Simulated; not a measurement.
YbN, DFT, r2SCAN, all-electron LAPW, scalar-relativistic, run on 1 thread of Intel(R) Xeon(R) Platinum 8375C CPU @ 2.90GHz (Ice Lake) on a shared host.

The cell is the one relaxed in the Materials Project (mp-1066), not relaxed further here; entries there can be hypothetical. The listed cell was then made from it by scaling, straining or moving an atom.

Command: `dft run input.yaml --threads 1 --pin off --max-ram 3072MiB --backend cpu --events-out ev --progress --plain --runs-dir out`

```yaml
crystal:
  lattice:
    - [0.0, 2.4515029766, 2.4883673]
    - [2.4515029766, 0.0, 2.4883673]
    - [2.4515029766, 2.4515029766, 0.0]
  atoms:
    - { symbol: Yb, position: [0.0, 0.0, 0.0] }
    - { symbol: "N", position: [0.5, 0.5, 0.5], spin: 1.0 }
magnetization:
  spin_polarized: true
kpoints:
  mp_grid: { grid: [14, 14, 14] }
scf:
  occupations: { method: fermi_dirac, width: 0.08 }
hamiltonian:
  xc: r2scan
  pseudopotentials: { kind: all_electron, lapw: { basis_error: 0.0005 } }
output:
  forces: true
  stress: true
  eigenvalues: true
```

Question: How large is the problem that the program sets up?

Answer: 244 irreducible k-points, 411 plane waves at Γ, 29 bands.

Question: About how long does it take?

Answer: 23 min of wall time for 57 SCF iterations. Times on shared machines scatter by tens of per cent.

Question: And the same cell and mesh by PAW with the default files, asked for forces, stress, eigenvalues, efg, write_density, write_potential, elf, on the same hardware?

Answer: 10 min.
